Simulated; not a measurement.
**Th3Sb4, one structure, two calculations**

Cell: a structure deposited in the COD, its atoms then relaxed with PBE in this cell.

```cif
data_Th3Sb4
_symmetry_space_group_name_H-M 'I-43d'
_symmetry_Int_Tables_number 220
_cell_length_a 9.3840
_cell_length_b 9.3840
_cell_length_c 9.3840
_cell_angle_alpha 90.000
_cell_angle_beta 90.000
_cell_angle_gamma 90.000
loop_
_atom_site_label
_atom_site_type_symbol
_atom_site_symmetry_multiplicity
_atom_site_Wyckoff_symbol
_atom_site_fract_x
_atom_site_fract_y
_atom_site_fract_z
Th Th 12 a 0.3750 0.0000 0.2500
Sb Sb 16 c 0.0799 0.0799 0.0799
```

One atom of each set is listed; the run and its k-mesh use a cell of 14 atoms with edges of 8.13, 8.13, 8.13 Å.

First run. Method: Kohn–Sham DFT, PBE, plane waves and PAW, scalar-relativistic, 420 eV cutoff, Γ-centred 5×5×5 k-points, Fermi–Dirac smearing 0.05 eV.

```tsv
site	V_zz (10²¹ V/m²)	η
Th	1.48	0.00
Sb	-3.55	0.00
```

Second run. The same atoms and settings, except that spin–orbit coupling is included (fully relativistic PAW files).

Q: Given the first result, estimate the second.

A: 

```json
{"site": "Th", "V_zz": "1.98", "η": "0.00", "change of V_zz": "+0.50"}
{"site": "Sb", "V_zz": "-3.41", "η": "0.00", "change of V_zz": "+0.14"}
```

The largest change of V_zz is on Th, from 1.48 to 1.98. In per cent, |V_zz| changes by -4 on Sb (all sites that start above 2).

The run finds no gap above 0.1 eV (a metal, or nearly one), so the gradients can move by 10 % or more with the k-mesh. With these PAW files V_zz is typically within 2 to 3 % of all-electron values, but misses above 10 % occur on Sb. Semilocal functionals make gaps too small and can close them, so the real compound need not be a metal.

Cost: of two timed runs behind this (inputs of 14 atoms), the shorter took 2.8 min of wall time and the longer 15 min, on one thread of Arm Neoverse V2. Launch command: `dft run input.yaml --threads 1 --pin off --max-ram 3072MiB --backend cpu --events-out ev --progress --plain --runs-dir out`. The hosts were shared, and the program was a development build.
